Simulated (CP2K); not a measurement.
In2O3:

```
In O
1.0
     5.78179    0.00000    0.00000
     3.17817    4.82994    0.00000
     3.17817    1.71322    4.51588
In O
4 6
Direct
  0.36180 0.35314 0.35769
  0.14718 0.13852 0.14307
  0.64718 0.63852 0.64307
  0.86180 0.85314 0.85769
  0.54501 0.95478 0.24975
  0.24701 0.55078 0.95175
  0.94901 0.25278 0.54775
  0.44901 0.05078 0.74975
  0.74701 0.45478 0.04775
  0.04501 0.75278 0.45175
```

The cell isn't the ideal one: atoms moved 0.04 Å in one direction.

Base run:

| Item | Value |
| --- | --- |
| Program | CP2K 2026.2 |
| Functional | PBEsol |
| Potentials or basis | GTH_SOC_POTENTIALS In GTH-PBE-q13, O GTH-PBE-q6; DZVP-MOLOPT-SR-GTH basis |
| Density cutoff | 8163 eV |
| k mesh | 5 × 5 × 5 |
| Occupations | fermi-dirac, width 0.05 eV |
| Spin | spin-orbit coupling, no magnetisation |

Its results: pressure 6.1 GPa; largest force 0.551 eV/Å.

Problem. The run is repeated on the same cell with these changes: functional from PBEsol to PBE. What comes out?

Solution. Pressure 11.6 GPa; largest force 0.540 eV/Å.

PBE binds less tightly than PBEsol, so the same cell stands under more pressure.

Caveats: the basis of atomic orbitals isn't converged, which shifts pressures, moduli and gaps; the potentials were made for another functional, which shifts forces and pressure (some runs).

Wall time of the runs with 10 atoms in the input: PBE band structure with spin-orbit coupling, 2.6 min; PBEsol band structure with spin-orbit coupling, 2.6 min. They ran on one thread of Arm Neoverse V2. Launch command: `OMP_NUM_THREADS=1 cp2k.psmp -i in2o3_bands.inp -o in2o3_bands.out`. Each time covers all that its run computed. The hosts were shared with other jobs.
